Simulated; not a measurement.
The system is MnIr.

```
Ir Mn
1.0
     1.32460    0.76476    4.23986
    -1.32460    0.76476    4.23986
     0.00000   -1.52951    4.23986
Ir Mn
1 1
Direct
  0.00000 0.00000 0.00000
  0.50000 0.50000 0.50000
```

The cell comes from a database or a generator and needn't be the stable form of this composition.

* Program: an electronic-structure code
* Task: relaxation of cell and atoms
* Functional: HSE03
* Potentials or basis: built-in PAW
* Cutoff: 420 eV (not typed: the program's choice for these potentials)
* k mesh: 6 × 6 × 6
* Occupations: fermi-dirac, width 0.05 eV
* Spin: collinear spin, ferromagnetic start
* Starting moments: [0.6, 4.0] μB

At the start: volume 12.88 Å³/atom.

Task: Where does the relaxation end?

Result: It ends after 9 steps and the volume is 14.95 Å³/atom (+16.0 %); space group R-3m (No. 166, to 0.05 Å); moment 4.98 μB per cell.

The path:
```
step  energy change (eV)  largest force (eV/Å)  volume (Å³)
   1              0.0000                0.0000        25.77
   2             -0.3808                0.0000        28.89
   3             -0.4030                0.0000        29.44
   4             -0.4035                0.0000        30.23
   5             -0.4108                0.0000        29.86
   6             -0.4108                0.0000        29.90
   7             -0.4153                0.0000        29.90
   8             -0.4153                0.0000        29.91
   9             -0.4153                0.0000        29.91
```

Final structure:
```
Ir Mn
1.0
     1.42253    0.82130    4.26609
    -1.42253    0.82130    4.26609
     0.00000   -1.64260    4.26609
Ir Mn
1 1
Direct
  0.00000 0.00000 0.00000
  0.50000 0.50000 0.50000
```

Caveat: the k mesh is coarse (spacing up to 0.46 Å⁻¹), so the values aren't converged, least of all with exact exchange; the magnetic or orbital state may not be the lowest; the volume moved by over 15 %; the plane-wave basis is chosen anew once the cell has moved, so the energies of steps on either side of that aren't comparable; the PAW data sets come from PBE, with cores solved anew for the run's functional, which leaves a small shift of forces and pressure.

Cost: a run of the HSE03 cell relaxation behind this (2 atoms in its input) needed 5.8 min of wall time on 2 threads of Arm Neoverse V2, with a peak memory of 1.4 GiB. Command: `dft run input.yaml --threads 2 --pin off --max-ram 5632MiB --backend cpu --events-out ev --progress --plain --runs-dir out`. The host was shared with other jobs. The program was a development build.
